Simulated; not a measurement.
# LaTe: the effect of strain

LaTe:

```
La Te
1.0
     0.00000    3.08928    3.21800
     3.08928    0.00000    3.21800
     3.08928    3.08928    0.00000
La Te
1 1
Direct
  0.00000 0.00000 0.00000
  0.50000 0.50000 0.50000
```

The cell isn't the ideal one: strained by -4 %.

Alike in all runs:

| Quantity | Value |
| --- | --- |
| Program | unnamed code |
| Task | single point |
| Functional | PBE |
| Potentials or basis | built-in PAW |
| Cutoff | 420 eV (not typed: the program's choice for these potentials) |
| k mesh | 7 × 7 × 7 |
| Occupations | fermi-dirac, width 0.05 eV |
| Spin | no spin polarisation |

```tsv
strain	pressure (GPa)
-0.04	7.7
-0.02	?
-0.01	2.7
```

Task: What does the run with strain -0.02 give?

Result: Pressure 4.2 GPa.

Run times: 3 timed runs behind this (PBE single point; inputs of 2 atoms) needed 3.9 to 4.6 s of wall time each, on 2 threads of Intel Xeon Platinum 8259CL (Skylake/Cascade Lake). The hosts were shared with other jobs. The program was a development build.
